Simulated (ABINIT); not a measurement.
LuSb:

```
CELL_PARAMETERS angstrom
0.00000 3.03933 3.03933
3.03933 0.00000 3.03933
3.03933 3.03933 0.00000
ATOMIC_POSITIONS crystal
Lu 0.00000 0.00000 0.00000
Sb 0.50000 0.50000 0.50000
```

The cell is a database's computed one.

| Item | Value |
| --- | --- |
| Program | ABINIT 10.8.3 (patched build) |
| Task | single point |
| Functional | PBE |
| Potentials or basis | JTH PAW PBE v2.0 |
| Cutoff | 626 eV |
| k mesh | 8 × 8 × 8 |
| Occupations | fermi-dirac, width 0.05 eV |
| Spin | no spin polarisation |

On this cell: pressure 0.2 GPa; largest force zero by symmetry; band gap on the k mesh none (metal or under the smearing width).

The same run follows on a disturbed copy (atoms moved at random, drawn with an rms of 0.05 Å):

```
CELL_PARAMETERS angstrom
0.00000 3.03933 3.03933
3.03933 0.00000 3.03933
3.03933 3.03933 0.00000
ATOMIC_POSITIONS crystal
Lu 0.00098 0.99468 0.00556
Sb 0.49216 0.50005 0.50935
```

Task: What changes?

Result: The energy (extrapolated to zero smearing) moves by +1.4 meV/atom; pressure 0.2 GPa; largest force 0.172 eV/Å; band gap on the k mesh none (metal or under the smearing width).

Forces on the atoms (eV/Å):
```
Lu   0.143 -0.079 -0.053
Sb  -0.143  0.079  0.053
```

Cost: of two timed runs behind this (PBE single point; inputs of 2 atoms), the shorter needed 1.8 min of wall time and the longer 13 min, on one thread of AMD EPYC 7R43 (Zen 3). Launch command: `abinit run.abi > log 2>&1`. The hosts were shared with other jobs.
